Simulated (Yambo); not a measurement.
Here is a Yambo 5.3.0 calculation.

optics4.in

```
optics
chi
Chimod= "HARTREE"
% BndsRnXd
 1 | 37 |
%
NGsBlkXd= 3 Ry
% LongDrXd
 1 | 1 | 1 |
%
% QpntsRXd
 1 | 1 |
%
% EnRngeXd
 0 | 20 | eV
%
% DmRngeXd
 0.1 | 0.1 | eV
%
ETStpsXd= 200
```

Contents of scf.in:

```
&CONTROL
  calculation = 'scf'
  prefix = 'pwscf'
  outdir = './tmp'
  pseudo_dir = './pseudo'
/
&SYSTEM
  ibrav = 0
  nat = 3
  ntyp = 2
  ecutwfc = 58
  nbnd = 19
  occupations = 'smearing'
  smearing = 'fd'
  degauss = 0.00367493
  force_symmorphic = .true.
/
&ELECTRONS
  conv_thr = 6d-10
  electron_maxstep = 120
  mixing_beta = 0.5
/
ATOMIC_SPECIES
Hf   178.4900 Hf.upf
S     32.0600 S.upf
CELL_PARAMETERS angstrom
   3.6396641800    0.0000000000    0.0000000000
  -1.8198320900    3.1520416411    0.0000000000
   0.0000000000    0.0000000000    6.0555624700
ATOMIC_POSITIONS crystal
Hf     0.0000000000    0.0000000000    0.0000000000
S      0.3333333333    0.6666666667    0.2360479500
S      0.6666666667    0.3333333333    0.7639520500
K_POINTS automatic
12 12 8 0 0 0
```

nscf.in

```
&CONTROL
  calculation = 'nscf'
  prefix = 'pwscf'
  outdir = './tmp'
  pseudo_dir = './pseudo'
/
&SYSTEM
  ibrav = 0
  nat = 3
  ntyp = 2
  ecutwfc = 58
  nbnd = 42
  occupations = 'fixed'
  force_symmorphic = .true.
/
&ELECTRONS
  conv_thr = 1d-08
  diago_full_acc = .true.
  diago_thr_init = 1d-06
/
ATOMIC_SPECIES
Hf   178.4900 Hf.upf
S     32.0600 S.upf
CELL_PARAMETERS angstrom
   3.6396641800    0.0000000000    0.0000000000
  -1.8198320900    3.1520416411    0.0000000000
   0.0000000000    0.0000000000    6.0555624700
ATOMIC_POSITIONS crystal
Hf     0.0000000000    0.0000000000    0.0000000000
S      0.3333333333    0.6666666667    0.2360479500
S      0.6666666667    0.3333333333    0.7639520500
K_POINTS automatic
12 12 8 0 0 0
```

Potentials or basis: PseudoDojo 0.4.1 SR PBE standard.

Launch:

```sh
$ OMP_NUM_THREADS=1 pw.x -in scf.in > scf.out
$ OMP_NUM_THREADS=1 pw.x -in nscf.in > nscf.out
$ cd tmp/pwscf.save; p2y; mv SAVE ../..; cd ../..
$ OMP_NUM_THREADS=1 yambo
$ OMP_NUM_THREADS=1 yambo -F optics4.in -J optics4 -C optics4_out
```

Question: Estimate the absorption peak.

Answer: 2.61 eV.

Question: What does it give for the electronic dielectric constant along the field?

Answer: 7.53.

Question: What does it give for the band gap on the k mesh, mean-field level?

Answer: 1.22 eV, indirect (least direct gap 1.96 eV).

Question: Predict the electronic dielectric constant along the field, independent particles.

Answer: 9.15.

Dielectric function (along the field direction of the input):
| energy (eV) | real part | imaginary part |
| --- | --- | --- |
| 0.30 | 7.58 | 0.16 |
| 0.80 | 7.89 | 0.20 |
| 1.31 | 8.66 | 0.31 |
| 1.81 | 10.70 | 0.87 |
| 2.31 | 13.50 | 7.60 |
| 2.81 | 3.68 | 7.34 |
| 3.32 | -0.49 | 7.15 |
| 3.82 | 3.27 | 2.59 |
| 4.32 | 4.10 | 2.57 |
| 4.82 | 4.57 | 3.20 |
| 5.33 | 5.73 | 5.05 |
| 5.83 | 3.52 | 5.53 |
| 6.33 | 2.68 | 6.74 |
| 6.83 | 1.87 | 5.64 |
| 7.34 | 0.56 | 4.89 |
| 7.84 | 0.55 | 4.36 |
| 8.34 | 0.57 | 4.22 |
| 8.84 | -0.03 | 3.79 |
| 9.35 | 0.46 | 3.70 |
| 9.85 | -0.08 | 4.18 |
| 10.35 | -0.94 | 3.13 |
| 10.85 | -1.11 | 2.62 |
| 11.36 | -0.90 | 2.06 |
| 11.86 | -0.58 | 1.61 |
| 12.36 | -0.17 | 1.48 |
| 12.86 | -0.01 | 1.40 |
| 13.37 | 0.12 | 1.47 |
| 13.87 | 0.15 | 1.61 |
| 14.37 | -0.11 | 1.50 |
| 14.87 | -0.01 | 1.35 |
| 15.38 | -0.07 | 1.44 |
| 15.88 | -0.15 | 1.18 |
| 16.38 | -0.15 | 1.11 |
| 16.88 | -0.07 | 0.94 |
| 17.39 | -0.03 | 0.95 |
| 17.89 | -0.06 | 0.77 |
| 18.39 | -0.08 | 0.74 |
| 18.89 | 0.01 | 0.61 |
| 19.40 | 0.04 | 0.60 |
| 20.00 | 0.11 | 0.49 |

Caveat: these spectra lack excitons; spin-orbit coupling is left out, which moves the levels of the heavy elements.

**The experiment to reproduce.**

From “Stress-Tuned Optical Transitions in Layered 1T-MX2 (M= Hf, Zr, Sn; X= S, Se) Crystals”, 2022, arxiv:2210.12074, for a bulk crystal of HfS2: band gap 1.96 eV (indirect).

Measured gap of HfS2: 1.96 eV (indirect; quoted in “Stress-Tuned Optical Transitions in Layered 1T-MX2 (M= Hf, Zr, Sn; X= S, Se) Crystals”, 2022, arxiv:2210.12074). This calculation gives 1.22 eV (-0.74 eV). Spin-orbit coupling on Hf is left out. The value is that of PBE on a finite k mesh, which can miss the band edges, without temperature or zero-point motion. Semilocal functionals fall short of measured gaps as a rule. The cell is a database's relaxed one, not the measured one, which moves gaps too.

Run time: the Yambo run behind this (3 atoms in its input) took 34 s of wall time on one thread of Arm Neoverse V2. The host was shared with other jobs. The ground-state run before it isn't counted.
